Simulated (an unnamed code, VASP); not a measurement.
Two plane-wave programs on Fe2Si

```xyz
6
Lattice="3.9258 0.0000 0.0000 -1.9629 3.3998 0.0000 0.0000 0.0000 4.8493" Properties=species:S:1:pos:R:3 pbc="T T T"
Fe    0.0000    0.0000    0.0000
Fe    0.0000    0.0000    2.4247
Fe    1.9629    1.1333    1.5563
Fe    0.0000    2.2665    3.2931
Si    0.0000    2.2665    0.8786
Si    1.9629    1.1333    3.9707
```

Change from the starting cell: volume scaled by 1.02.

Alike in both runs: task single point; functional PBE; k mesh 8 × 8 × 6; occupations fermi-dirac, width 0.05 eV; collinear spin, ferromagnetic start.

|  | VASP | unnamed code |
| --- | --- | --- |
| version | VASP 6.6.1 | unnamed code |
| potentials or method | VASP PAW PBE potentials, release 64 (Fe, Si) | unnamed-code PAW |
| plane-wave cutoff (eV) | 520 | 420 |
| valence electrons in the cell | 40 | 72 |

```csv
,VASP,unnamed code,unnamed code less VASP
gap on the k mesh at the Fermi level (eV),none,none,-
pressure (GPa),-0.6,-0.6,-0.02
largest component of the traceless stress (GPa),0.64,0.67,+0.028
rms of the force components (eV/Å),0.018,0.012,-0.0057
net moment per atom (μB),0.68,0.68,-0.002
size of the moment on the site where the two differ most (μB),0.13,0.15,+0.020
```

Site moments also hang on the region over which each program counts them. Atom by atom the forces differ by 0.006 eV/Å (rms over components). A gap of «none» marks a metal or a gap that the smearing closes. The two sets of potentials don't hold the same shells in valence.

Cost of the runs:

- unnamed code: 24 s of wall time on 2 threads of an Arm Neoverse V1, started by `dft run input.yaml --threads 2 --pin off --max-ram 5120MiB --backend cpu --events-out ev --progress --plain --runs-dir out`.

Each time is that of a single run on a shared host, so it is rough. A time includes anything else that the run computed. The unnamed code was a development build. These times show the scale of the cost.
